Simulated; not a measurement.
Two runs on LiRhO2

The cell comes from COD entry 1008161, which wasn't checked; take it as a given geometry. Its inner coordinates are ideal values, not refined ones.

First run: DFT, PBE, PAW with the program's default frozen-core files, scalar-relativistic.

Command: `dft run input.yaml --threads 1 --pin off --max-ram 3072MiB --backend cpu --events-out ev --progress --plain --runs-dir out` The run took 39 s on 1 thread of Arm Neoverse V1, with other jobs on the host, peak memory 0.47 GiB.

```yaml
crystal:
  lattice:
    - [1.5100007103, 0.8717993165, 4.76667]
    - [-1.5100007103, 0.8717993165, 4.76667]
    - [0.0, -1.7435986331, 4.76667]
  atoms:
    - { symbol: Li, position: [0.5, 0.5, 0.5] }
    - { symbol: Rh, position: [0.0, 0.0, 0.0] }
    - { symbol: O, position: [0.25, 0.25, 0.25] }
    - { symbol: O, position: [0.75, 0.75, 0.75] }
kpoints:
  mp_grid: { grid: [14, 14, 14] }
  band_path:
    path:
      - [0.0, 0.0, 0.0]
      - [0.5, 0.5, 0.5]
      - [0.8110329866, 0.1889670134, 0.5]
      - [0.5, -0.1889670134, 0.1889670134]
      - [0.5, 0.0, 0.0]
      - [0.0, 0.0, 0.0]
      - [0.3444835067, -0.3444835067, 0.0]
      - [0.6555164933, 0.0, 0.3444835067]
      - [0.5, 0.0, 0.5]
    npoints: 14
scf:
  occupations: { method: fermi_dirac, width: 0.08 }
hamiltonian:
  xc: pbe
  pseudopotentials: { kind: paw }
output:
  forces: true
  stress: true
  eigenvalues: true
  efg: { contact_densities: true }
  populations: true
  bader: true
  dos: { projected: true, de: 0.2, e_range: [-14, 8] }
  write_density: true
  write_potential: true
  elf: true
  volumetric_format: npy
```

Result: converged; pressure -2.23 GPa; largest force 1.247 eV/Å; gap on the k mesh 1.18 eV; 6 SCF iterations.

The input is then changed:

```diff
@@ -10,5 +10,5 @@
     - { symbol: O, position: [0.75, 0.75, 0.75] }
 kpoints:
-  mp_grid: { grid: [14, 14, 14] }
+  mp_grid: { grid: [14, 14, 14], shift: [0.5, 0.5, 0.5] }
   band_path:
     path:
@@ -34,9 +34,3 @@
   efg: { contact_densities: true }
   populations: true
-  bader: true
-  dos: { projected: true, de: 0.2, e_range: [-14, 8] }
-  write_density: true
-  write_potential: true
-  elf: true
-  volumetric_format: npy
```

Task: Predict the outcome of the changed run.

Result: It converged; energy at zero smearing 0.0 meV/atom from the first run; pressure -2.23 GPa; largest force 1.247 eV/Å; gap on the k mesh 1.18 eV (the mesh can miss the band edges); 6 SCF iterations.
